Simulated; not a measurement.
TiAu:

```
Au Ti
1.0
     4.61507    0.00000    0.00000
     0.00000    2.95519    0.00000
     0.00000    0.00000    4.94751
Au Ti
2 2
Direct
  0.75000 0.50000 0.67589
  0.25000 0.50000 0.32411
  0.75000 0.00000 0.17981
  0.25000 0.00000 0.82019
```

The cell is a database's computed one.

| Quantity | Value |
| --- | --- |
| Program | unnamed code |
| Task | relaxation of cell and atoms |
| Functional | LDA |
| Potentials or basis | built-in PAW |
| Cutoff | 420 eV (not typed: the program's choice for these potentials) |
| k mesh | 6 × 9 × 6 |
| Occupations | fermi-dirac, width 0.05 eV |
| Spin | no spin polarisation |

At the start: volume 16.87 Å³/atom.

Task: Where does the relaxation end?

Result: It ends after 7 steps and the volume is 15.77 Å³/atom (-6.5 %); space group Pmma (No. 51, to 0.05 Å).

The path:
```csv
step,energy change (eV),largest force (eV/Å),volume (Å³)
1,0.0000,0.3344,67.48
2,-0.0721,0.2768,60.00
3,-0.1743,0.0288,63.56
4,-0.1777,0.0150,63.13
5,-0.1784,0.0137,63.06
6,-0.1784,0.0035,63.06
7,-0.1774,0.0036,63.06
```

Final structure:
```
Au Ti
1.0
     4.57427    0.00000    0.00000
     0.00000    2.82095    0.00000
     0.00000    0.00000    4.88719
Au Ti
2 2
Direct
  0.75000 0.50000 0.67921
  0.25000 0.50000 0.32079
  0.75000 0.00000 0.18472
  0.25000 0.00000 0.81528
```

Caveat: the plane-wave basis is chosen anew once the cell has moved, so the energies of steps on either side of that aren't comparable; the PAW data sets come from PBE, with cores solved anew for the run's functional, which leaves a small shift of forces and pressure.

Cost: the LDA cell relaxation behind this (4 atoms in its input) took 28 s of wall time on 2 threads of Intel Xeon Platinum 8259CL (Skylake/Cascade Lake), with a peak memory of 0.51 GiB. Command: `dft run input.yaml --threads 2 --pin off --max-ram 5632MiB --backend cpu --events-out ev --progress --plain --runs-dir out`. The host was shared with other jobs. The program was a development build.
